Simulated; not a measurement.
LaC2:

```xyz
3
Lattice="-1.9670 1.9670 3.2860 1.9670 -1.9670 3.2860 1.9670 1.9670 -3.2860" Properties=species:S:1:pos:R:3 pbc="T T T"
La    0.0000    0.0000    0.0000
C     0.0000    0.0000    3.9235
C     0.0000    0.0000    2.6485
```

```yaml
Program: an electronic-structure code
Task: relaxation of cell and atoms
Functional: PBEsol
Dispersion: D3(BJ)
Potentials_or_basis: built-in PAW
Cutoff: "420 eV (not typed: the program's choice for these potentials)"
k_mesh: 10 × 10 × 10
Occupations: fermi-dirac, width 0.05 eV
Spin: no spin polarisation
```

At the start: volume 16.95 Å³/atom.

Where does the relaxation end?

It ends after 7 steps and the volume is 16.06 Å³/atom (-5.3 %); space group I4/mmm (No. 139, to 0.05 Å).

Step by step:
```tsv
step	energy change (eV)	largest force (eV/Å)	volume (Å³)
1	0.0000	1.2956	50.86
2	-0.0583	0.1327	48.54
3	-0.0597	0.0023	48.19
4	-0.0596	0.0013	48.22
5	-0.0569	0.0011	48.22
6	-0.0570	0.0008	48.18
7	-0.0569	0.0008	48.18
```

Final structure:
```
La C
1.0
    -1.92548    1.92548    3.24861
     1.92548   -1.92548    3.24861
     1.92548    1.92548   -3.24861
La C
1 2
Direct
  0.00000 0.00000 0.00000
  0.59950 0.59950 0.00000
  0.40050 0.40050 0.00000
```

Caveat: the plane-wave basis is chosen anew once the cell has moved, so the energies of steps on either side of that aren't comparable; the PAW data sets come from PBE, with cores solved anew for the run's functional, which leaves a small shift of forces and pressure.

Timing: the PBEsol+D3(BJ) cell relaxation behind this (3 atoms in its input) needed 13 s of wall time on 2 threads of Intel Xeon Platinum 8488C (Sapphire Rapids), with a peak memory of 0.46 GiB. The command was `dft run input.yaml --threads 2 --pin off --max-ram 5632MiB --backend cpu --events-out ev --progress --plain --runs-dir out`. The host was shared with other jobs. The program was a development build.
